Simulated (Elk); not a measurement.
# Bands of YCu

```xyz
2
Lattice="3.4581 0.0000 0.0000 0.0000 3.4581 0.0000 0.0000 0.0000 3.4581" Properties=species:S:1:pos:R:3 pbc="T T T"
Y     0.0000    0.0000    0.0000
Cu    1.7291    1.7291    1.7291
```

Atoms are numbered in the order listed.

Structure from Materials Project entry mp-712 (possibly hypothetical), not relaxed further.

All numbers below come from DFT, PBE, all-electron APW+lo, Dirac cores, scalar-relativistic bands with second-variational spin-orbit coupling (Elk 11.2.3 with local patches).

Sampling and basis: a Γ-centred 8×8×8 k mesh, Fermi–Dirac smearing of 0.0816 eV, R·Kmax = 8 on the mean sphere radius, lmax = 10, no spin polarisation; no run of a second program bears this one out, and levels, gaps and moments can depend on Elk's basis and start; second-variational spin–orbit splittings of p shells run somewhat low.

Points in fractions of the reciprocal vectors of this cell: Γ (0, 0, 0), X (0, 0.5, 0), M (0.5, 0.5, 0), R (0.5, 0.5, 0.5). The path joins them by straight lines in the order Γ–X–M–Γ–R–X–R–M; legs that retrace an earlier one aren't tabulated. Energies are in eV from the Fermi level.

Task: List the levels at X between -5 and 5 eV.

Result: -3.78 (×2), -3.33 (×2), -3.16 (×2), -3.06 (×2), -2.94 (×2), -2.81 (×2), -2.14 (×2), 0.29 (×2), 1.67 (×2), 1.72 (×2), 4.69 (×2).

Task: List the levels at R between -5 and 5 eV.

Result: -3.26 (×4), -3.10 (×2), -2.62 (×4), -1.77 (×2), -1.74 (×4), 1.50 (×2).

Task: List the levels at M between -5 and 5 eV.

Result: -4.25 (×2), -3.70 (×2), -3.28 (×2), -3.17 (×2), -2.64 (×2), -2.12 (×2), 0.47 (×2), 0.58 (×2), 0.85 (×2), 3.32 (×2), 3.34 (×2).

Task: What is the band gap?

Result: none: bands cross the Fermi level, a metal.

Timing: the Elk run behind this (2 atoms in its input) took 1.7 min of wall time on one thread (processor not recorded). Launch command: `OMP_NUM_THREADS=1 elk`.
